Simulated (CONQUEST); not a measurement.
The system is LiHg.

```xyz
2
Lattice="3.2870 0.0000 0.0000 0.0000 3.2870 0.0000 0.0000 0.0000 3.2870" Properties=species:S:1:pos:R:3 pbc="T T T"
Hg    1.6435    1.6435    1.6435
Li    0.0000    0.0000    0.0000
```

Program: CONQUEST 1.3. Alike in all runs: task single point; level PBE; no spin polarisation; cell as given; k mesh 8 × 8 × 8; smearing fermi-dirac 0.05 eV.

Problem. Order these runs on this cell by their pressure, lowest first.
A. potentials or basis PseudoDojo NC PBE, SZ, grid cutoff 120 Ha
B. potentials or basis PseudoDojo NC PBE, DZP, grid cutoff 120 Ha
C. potentials or basis PseudoDojo NC PBE, DZ, grid cutoff 120 Ha

Solution. B (3.4 GPa), C (11.5 GPa), A (20.7 GPa).

Caveats: the basis of atomic orbitals isn't converged, which shifts pressures, moduli and gaps; the atomic basis is small (some runs); so large a pressure means that the cell lies far from this level's equilibrium, or that cutoff or potentials fall short (some runs).

Timing: 3 timed runs behind this (PBE single point) took 11 to 49 s of wall time each, on one thread of Intel Xeon Platinum 8488C (Sapphire Rapids). Launch command: `OMP_NUM_THREADS=1 Conquest`. The hosts were shared with other jobs.
